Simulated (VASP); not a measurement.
# NbAs: molecular dynamics at constant enthalpy

NbAs, I4_1md (no. 109), 160 atoms in the cell. PBE, molecular dynamics; PAW potentials Nb_pv, As (PBE set).

Ensemble: NpH; Starting temperature (K): 700; Forces from: machine-learned force field; Force field trained on: 32 atoms, 2x2x1 mesh.

## Input

INCAR.step1:
```
ML_LMLFF = T ; ML_MODE = run
IBRION = 0 ; ISYM = 0
ML_OUTBLOCK = 10 ; TEBEG = 700
TEEND = 700 ; MDALGO = 3
ISIF = 3 ; LANGEVIN_GAMMA = 5 5
LANGEVIN_GAMMA_L = 5 ; PMASS = 500
NSW = 5000 ; POTIM = 3.0
RANDOM_SEED = 117629 0 0
```

INCAR.step2, as INCAR.step1 but for:
```
- LANGEVIN_GAMMA = 5 5
- LANGEVIN_GAMMA_L = 5
- NSW = 5000
+ LANGEVIN_GAMMA = 0 0
+ LANGEVIN_GAMMA_L = 0
+ NSW = 20000
```

KPOINTS:
```
k-points
0
Gamma
  1 1 1
```

POSCAR.step1:
```
NbAs
1.0
   13.8068000000      0.0000000000      0.0000000000
    0.0000000000     17.2585000000      0.0000000000
    0.0000000000      0.0000000000     11.6800000000
Nb As
80 80
Direct
    0.0000000000      0.1000000000      0.7500000000
    0.0000000000      0.3000000000      0.7500000000
    0.0000000000      0.5000000000      0.7500000000
    0.0000000000      0.7000000000      0.7500000000
    0.0000000000      0.9000000000      0.7500000000
    0.2500000000      0.1000000000      0.7500000000
    0.2500000000      0.3000000000      0.7500000000
    0.2500000000      0.5000000000      0.7500000000
    0.2500000000      0.7000000000      0.7500000000
    0.2500000000      0.9000000000      0.7500000000
    0.5000000000      0.1000000000      0.7500000000
    0.5000000000      0.3000000000      0.7500000000
    0.5000000000      0.5000000000      0.7500000000
    0.5000000000      0.7000000000      0.7500000000
    0.5000000000      0.9000000000      0.7500000000
    0.7500000000      0.1000000000      0.7500000000
    0.7500000000      0.3000000000      0.7500000000
    0.7500000000      0.5000000000      0.7500000000
    0.7500000000      0.7000000000      0.7500000000
    0.7500000000      0.9000000000      0.7500000000
    0.1250000000      0.1000000000      0.0000000000
    0.1250000000      0.3000000000      0.0000000000
    0.1250000000      0.5000000000      0.0000000000
    0.1250000000      0.7000000000      0.0000000000
    0.1250000000      0.9000000000      0.0000000000
    0.3750000000      0.1000000000      0.0000000000
    0.3750000000      0.3000000000      0.0000000000
    0.3750000000      0.5000000000      0.0000000000
    0.3750000000      0.7000000000      0.0000000000
    0.3750000000      0.9000000000      0.0000000000
    0.6250000000      0.1000000000      0.0000000000
    0.6250000000      0.3000000000      0.0000000000
    0.6250000000      0.5000000000      0.0000000000
    0.6250000000      0.7000000000      0.0000000000
    0.6250000000      0.9000000000      0.0000000000
    0.8750000000      0.1000000000      0.0000000000
    0.8750000000      0.3000000000      0.0000000000
    0.8750000000      0.5000000000      0.0000000000
    0.8750000000      0.7000000000      0.0000000000
    0.8750000000      0.9000000000      0.0000000000
    0.1250000000      0.0000000000      0.2500000000
    0.1250000000      0.2000000000      0.2500000000
    0.1250000000      0.4000000000      0.2500000000
    0.1250000000      0.6000000000      0.2500000000
    0.1250000000      0.8000000000      0.2500000000
    0.3750000000      0.0000000000      0.2500000000
    0.3750000000      0.2000000000      0.2500000000
    0.3750000000      0.4000000000      0.2500000000
    0.3750000000      0.6000000000      0.2500000000
    0.3750000000      0.8000000000      0.2500000000
    0.6250000000      0.0000000000      0.2500000000
    0.6250000000      0.2000000000      0.2500000000
    0.6250000000      0.4000000000      0.2500000000
    0.6250000000      0.6000000000      0.2500000000
    0.6250000000      0.8000000000      0.2500000000
    0.8750000000      0.0000000000      0.2500000000
    0.8750000000      0.2000000000      0.2500000000
    0.8750000000      0.4000000000      0.2500000000
    0.8750000000      0.6000000000      0.2500000000
    0.8750000000      0.8000000000      0.2500000000
    0.0000000000      0.0000000000      0.5000000000
    0.0000000000      0.2000000000      0.5000000000
    0.0000000000      0.4000000000      0.5000000000
    0.0000000000      0.6000000000      0.5000000000
    0.0000000000      0.8000000000      0.5000000000
    0.2500000000      0.0000000000      0.5000000000
    0.2500000000      0.2000000000      0.5000000000
    0.2500000000      0.4000000000      0.5000000000
    0.2500000000      0.6000000000      0.5000000000
[... 39 lines left out ...]
    0.2500000000      0.6000000000      0.9160000000
    0.2500000000      0.8000000000      0.9160000000
    0.5000000000      0.0000000000      0.9160000000
    0.5000000000      0.2000000000      0.9160000000
    0.5000000000      0.4000000000      0.9160000000
    0.5000000000      0.6000000000      0.9160000000
    0.5000000000      0.8000000000      0.9160000000
    0.7500000000      0.0000000000      0.9160000000
    0.7500000000      0.2000000000      0.9160000000
    0.7500000000      0.4000000000      0.9160000000
    0.7500000000      0.6000000000      0.9160000000
    0.7500000000      0.8000000000      0.9160000000
    0.1250000000      0.0000000000      0.6660000000
    0.1250000000      0.2000000000      0.6660000000
    0.1250000000      0.4000000000      0.6660000000
    0.1250000000      0.6000000000      0.6660000000
    0.1250000000      0.8000000000      0.6660000000
    0.3750000000      0.0000000000      0.6660000000
    0.3750000000      0.2000000000      0.6660000000
    0.3750000000      0.4000000000      0.6660000000
    0.3750000000      0.6000000000      0.6660000000
    0.3750000000      0.8000000000      0.6660000000
    0.6250000000      0.0000000000      0.6660000000
    0.6250000000      0.2000000000      0.6660000000
    0.6250000000      0.4000000000      0.6660000000
    0.6250000000      0.6000000000      0.6660000000
    0.6250000000      0.8000000000      0.6660000000
    0.8750000000      0.0000000000      0.6660000000
    0.8750000000      0.2000000000      0.6660000000
    0.8750000000      0.4000000000      0.6660000000
    0.8750000000      0.6000000000      0.6660000000
    0.8750000000      0.8000000000      0.6660000000
    0.1250000000      0.1000000000      0.4160000000
    0.1250000000      0.3000000000      0.4160000000
    0.1250000000      0.5000000000      0.4160000000
    0.1250000000      0.7000000000      0.4160000000
    0.1250000000      0.9000000000      0.4160000000
    0.3750000000      0.1000000000      0.4160000000
    0.3750000000      0.3000000000      0.4160000000
    0.3750000000      0.5000000000      0.4160000000
    0.3750000000      0.7000000000      0.4160000000
    0.3750000000      0.9000000000      0.4160000000
    0.6250000000      0.1000000000      0.4160000000
    0.6250000000      0.3000000000      0.4160000000
    0.6250000000      0.5000000000      0.4160000000
    0.6250000000      0.7000000000      0.4160000000
    0.6250000000      0.9000000000      0.4160000000
    0.8750000000      0.1000000000      0.4160000000
    0.8750000000      0.3000000000      0.4160000000
    0.8750000000      0.5000000000      0.4160000000
    0.8750000000      0.7000000000      0.4160000000
    0.8750000000      0.9000000000      0.4160000000
```

Commands (each step's output is kept before the next begins):
```
cat potpaw_PBE.64/Nb_pv/POTCAR potpaw_PBE.64/As/POTCAR > POTCAR
cp ../ML_FF ML_FF
cp INCAR.step1 INCAR
cp POSCAR.step1 POSCAR
mpirun -np 8 vasp_std > vasp.out
cp CONTCAR POSCAR
cp ../ML_FF ML_FF
cp INCAR.step2 INCAR
mpirun -np 8 vasp_std > vasp.out
```

## Result

- Mean volume (Å³/atom): 18.071
- Mean temperature (K): 739
- Standard error of the mean temperature (K): 0.1
- Spread of the conserved energy (meV/atom): 0.14
- Standard error of the mean volume (Å³/atom): 0.0011
- Mean pressure (GPa): -0.01
- First-shell coordination: As-Nb 6.0, Nb-Nb 8.0
- Force error on the training data (eV/Å): 0.023
- Energy error on the training data (eV/atom): 0.0003

Course of the run:

| Time (fs) | Temperature (K) | Potential energy less the first (meV/atom) | Conserved energy less the first (meV/atom) | Volume (Å³/atom) |
|---|---|---|---|---|
| 30 | 709 | 0.0 | 0.00 | 18.044 |
| 4560 | 745 | -4.8 | -0.03 | 18.106 |
| 9090 | 648 | 8.1 | 0.05 | 18.073 |
| 13650 | 773 | -8.5 | -0.02 | 18.048 |
| 18690 | 789 | -10.5 | -0.02 | 18.058 |
| 23220 | 729 | -2.6 | 0.01 | 18.049 |
| 27750 | 755 | -6.1 | -0.01 | 18.078 |
| 32280 | 771 | -8.1 | -0.04 | 18.105 |
| 36810 | 661 | 6.3 | 0.03 | 18.076 |
| 41340 | 786 | -10.1 | -0.04 | 17.986 |
| 46380 | 762 | -6.9 | -0.01 | 18.109 |
| 50940 | 714 | -0.6 | 0.01 | 18.105 |
| 55470 | 761 | -6.8 | -0.02 | 18.106 |
| 60000 | 665 | 5.9 | 0.02 | 18.023 |

REPORT:
```
MDALGO =   3
        LANGEVIN_GAMMA =     0.000    0.000
      LANGEVIN_GAMMA_L =     0.000
               SCALING =       0
                 CNEXP =     9.000   14.000
                 PMASS =   500.00000
   LATTICE_CONSTRAINTS =   T T T (X,Y,Z) = 9 degree(s) of freedom
           RANDOM_SEED =            117629                0                0

   original number of atomic DOF:        480
   number of independent constraints:      0
   number of active DOF:                 480

========================================
         MD step No.      10
========================================

   p_b>      0.000     -2.876      5.489      2.612

   t_b>    700.000    710.567    636.812    709.210

  >Energies
                    E_tot             E_pot             E_kin               EPS                ES
   e_b>   -0.12606103E+04   -0.12755530E+04    0.14942698E+02    0.00000000E+00    0.00000000E+00

           RANDOM_SEED =            117629             9780                0

[... steps left out ...]

========================================
         MD step No.   20000
========================================

   p_b>      0.000      0.751      5.157      5.908

   t_b>    700.000    666.460    576.319    664.801

  >Energies
                    E_tot             E_pot             E_kin               EPS                ES
   e_b>   -0.12606066E+04   -0.12746136E+04    0.14007024E+02    0.00000000E+00    0.00000000E+00

           RANDOM_SEED =            117629           560000               19
```

REPORT.step1:
```
MDALGO =   3
        LANGEVIN_GAMMA =     5.000    5.000
      LANGEVIN_GAMMA_L =     5.000
               SCALING =       0
                 CNEXP =     9.000   14.000
                 PMASS =   500.00000
   LATTICE_CONSTRAINTS =   T T T (X,Y,Z) = 9 degree(s) of freedom
           RANDOM_SEED =            117629                0                0

   original number of atomic DOF:        480
   number of independent constraints:      0
   number of active DOF:                 480

  Atomic velocities initialized by STEP_tb

  Lattice velocities initialized by STEP_tb

========================================
         MD step No.      10
========================================

   p_b>      0.000     35.271      2.272     37.543

   t_b>    700.000    261.444   2107.019    295.411

  >Energies
                    E_tot             E_pot             E_kin               EPS                ES
   e_b>   -0.12756693E+04   -0.12818934E+04    0.62241699E+01    0.00000000E+00    0.00000000E+00

           RANDOM_SEED =            117629            10758                0

[... steps left out ...]

========================================
         MD step No.    5000
========================================

   p_b>      0.000     -7.457      5.763     -1.695

   t_b>    700.000    745.194    548.548    741.575

  >Energies
                    E_tot             E_pot             E_kin               EPS                ES
   e_b>   -0.12606691E+04   -0.12762937E+04    0.15624625E+02    0.00000000E+00    0.00000000E+00

           RANDOM_SEED =            117629           890978                4
```

OSZICAR:
```
10 T=   709. E= -.12606103E+04 F= -.12755530E+04 E0= -.12755530E+04  EK= 0.14943E+02 SP= 0.00E+00 SK= 0.00E+00
     20 T=   740. E= -.12606112E+04 F= -.12762029E+04 E0= -.12762029E+04  EK= 0.15592E+02 SP= 0.00E+00 SK= 0.00E+00
     30 T=   800. E= -.12606171E+04 F= -.12774694E+04 E0= -.12774694E+04  EK= 0.16852E+02 SP= 0.00E+00 SK= 0.00E+00
     40 T=   705. E= -.12606068E+04 F= -.12754566E+04 E0= -.12754566E+04  EK= 0.14850E+02 SP= 0.00E+00 SK= 0.00E+00
     50 T=   737. E= -.12606138E+04 F= -.12761465E+04 E0= -.12761465E+04  EK= 0.15533E+02 SP= 0.00E+00 SK= 0.00E+00
     60 T=   697. E= -.12606054E+04 F= -.12752931E+04 E0= -.12752931E+04  EK= 0.14688E+02 SP= 0.00E+00 SK= 0.00E+00
     70 T=   840. E= -.12606193E+04 F= -.12783221E+04 E0= -.12783221E+04  EK= 0.17703E+02 SP= 0.00E+00 SK= 0.00E+00
     80 T=   639. E= -.12606007E+04 F= -.12740741E+04 E0= -.12740741E+04  EK= 0.13473E+02 SP= 0.00E+00 SK= 0.00E+00
     90 T=   803. E= -.12606198E+04 F= -.12775489E+04 E0= -.12775489E+04  EK= 0.16929E+02 SP= 0.00E+00 SK= 0.00E+00
    100 T=   700. E= -.12606059E+04 F= -.12753554E+04 E0= -.12753554E+04  EK= 0.14749E+02 SP= 0.00E+00 SK= 0.00E+00
[... left out ...]
  16920 T=   740. E= -.12606116E+04 F= -.12762046E+04 E0= -.12762046E+04  EK= 0.15593E+02 SP= 0.00E+00 SK= 0.00E+00
  17440 T=   762. E= -.12606140E+04 F= -.12766640E+04 E0= -.12766640E+04  EK= 0.16050E+02 SP= 0.00E+00 SK= 0.00E+00
  17950 T=   792. E= -.12606154E+04 F= -.12773091E+04 E0= -.12773091E+04  EK= 0.16694E+02 SP= 0.00E+00 SK= 0.00E+00
  18460 T=   748. E= -.12606125E+04 F= -.12763648E+04 E0= -.12763648E+04  EK= 0.15752E+02 SP= 0.00E+00 SK= 0.00E+00
  18970 T=   746. E= -.12606107E+04 F= -.12763352E+04 E0= -.12763352E+04  EK= 0.15724E+02 SP= 0.00E+00 SK= 0.00E+00
  19490 T=   765. E= -.12606147E+04 F= -.12767255E+04 E0= -.12767255E+04  EK= 0.16111E+02 SP= 0.00E+00 SK= 0.00E+00
  20000 T=   665. E= -.12606066E+04 F= -.12746136E+04 E0= -.12746136E+04  EK= 0.14007E+02 SP= 0.00E+00 SK= 0.00E+00
```

OSZICAR.step1:
```
10 T=   295. E= -.12756693E+04 F= -.12818934E+04 E0= -.12818934E+04  EK= 0.62242E+01 SP= 0.00E+00 SK= 0.00E+00
     20 T=   426. E= -.12743422E+04 F= -.12833181E+04 E0= -.12833181E+04  EK= 0.89759E+01 SP= 0.00E+00 SK= 0.00E+00
     30 T=   450. E= -.12725648E+04 F= -.12820521E+04 E0= -.12820521E+04  EK= 0.94873E+01 SP= 0.00E+00 SK= 0.00E+00
     40 T=   512. E= -.12714305E+04 F= -.12822189E+04 E0= -.12822189E+04  EK= 0.10788E+02 SP= 0.00E+00 SK= 0.00E+00
     50 T=   496. E= -.12705080E+04 F= -.12809622E+04 E0= -.12809622E+04  EK= 0.10454E+02 SP= 0.00E+00 SK= 0.00E+00
     60 T=   560. E= -.12688741E+04 F= -.12806639E+04 E0= -.12806639E+04  EK= 0.11790E+02 SP= 0.00E+00 SK= 0.00E+00
     70 T=   570. E= -.12683398E+04 F= -.12803566E+04 E0= -.12803566E+04  EK= 0.12017E+02 SP= 0.00E+00 SK= 0.00E+00
     80 T=   585. E= -.12672857E+04 F= -.12796194E+04 E0= -.12796194E+04  EK= 0.12334E+02 SP= 0.00E+00 SK= 0.00E+00
     90 T=   602. E= -.12671612E+04 F= -.12798544E+04 E0= -.12798544E+04  EK= 0.12693E+02 SP= 0.00E+00 SK= 0.00E+00
    100 T=   588. E= -.12662292E+04 F= -.12786130E+04 E0= -.12786130E+04  EK= 0.12384E+02 SP= 0.00E+00 SK= 0.00E+00
[... left out ...]
   4230 T=   662. E= -.12628997E+04 F= -.12768551E+04 E0= -.12768551E+04  EK= 0.13955E+02 SP= 0.00E+00 SK= 0.00E+00
   4360 T=   744. E= -.12618451E+04 F= -.12775277E+04 E0= -.12775277E+04  EK= 0.15683E+02 SP= 0.00E+00 SK= 0.00E+00
   4490 T=   750. E= -.12605476E+04 F= -.12763447E+04 E0= -.12763447E+04  EK= 0.15797E+02 SP= 0.00E+00 SK= 0.00E+00
   4620 T=   651. E= -.12639331E+04 F= -.12776447E+04 E0= -.12776447E+04  EK= 0.13712E+02 SP= 0.00E+00 SK= 0.00E+00
   4740 T=   737. E= -.12624632E+04 F= -.12779889E+04 E0= -.12779889E+04  EK= 0.15526E+02 SP= 0.00E+00 SK= 0.00E+00
   4870 T=   708. E= -.12628023E+04 F= -.12777177E+04 E0= -.12777177E+04  EK= 0.14915E+02 SP= 0.00E+00 SK= 0.00E+00
   5000 T=   742. E= -.12606691E+04 F= -.12762937E+04 E0= -.12762937E+04  EK= 0.15625E+02 SP= 0.00E+00 SK= 0.00E+00
```

Limits: the forces come from a machine-learned force field (ML_FF) trained on 32 atoms, 2x2x1 mesh in a run that isn't shown, not from a calculation at each step.

VASP 6.6.1 took 145 s on 8 cores (Intel Xeon 6975P-C (Granite Rapids)), a shared host.
